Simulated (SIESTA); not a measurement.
BiO:

```xyz
2
Lattice="1.9999 1.1546 3.1223 -1.9999 1.1546 3.1223 0.0000 -2.3093 3.1223" Properties=species:S:1:pos:R:3 pbc="T T T"
Bi    0.0000    0.0000    0.0681
O     0.0000    0.0000    2.5078
```

The cell comes from a database or a generator and needn't be the stable form of this composition.

Base run:

* Program: SIESTA 5.4.2
* Functional: VV10
* Potentials or basis: PseudoDojo 0.4 standard (PBE files)
* Basis: DZP (energy shift 0.003 Ry; two zetas on semicore shells)
* Grid cutoff: 800 Ry
* Energy shift: 0.003 Ry
* k mesh: 8 × 8 × 8
* Occupations: fermi-dirac, width 0.05 eV
* Spin: no spin polarisation

Its results: band gap on the k mesh none (metal or under the smearing width); pressure 3.6 GPa; largest force 0.017 eV/Å.

Task: The run is repeated on the same cell with these changes: functional from VV10 to PBE. What comes out?

Result: Band gap on the k mesh none (metal or under the smearing width); pressure 2.7 GPa; largest force 0.025 eV/Å.

Caveats: spin-orbit coupling is left out, which moves the levels of the heavy elements; the basis of atomic orbitals isn't converged, which shifts pressures, moduli and gaps; an odd number of electrons without spin polarisation forces a metal; a magnetic or distorted state may lie lower; the non-local part is tabulated coarsely and may be off by about a percent (some runs); the potentials were made for another functional, which shifts forces and pressure (some runs).

Wall time of the runs with 2 atoms in the input: PBE single point, 29 s; VV10 single point, 44 s. They ran on one thread of Intel Xeon 6975P-C (Granite Rapids). Launch command: `siesta < BiO.fdf > BiO.out 2>&1`. This isn't a like-for-like benchmark. The hosts were shared with other jobs, which can slow a run.
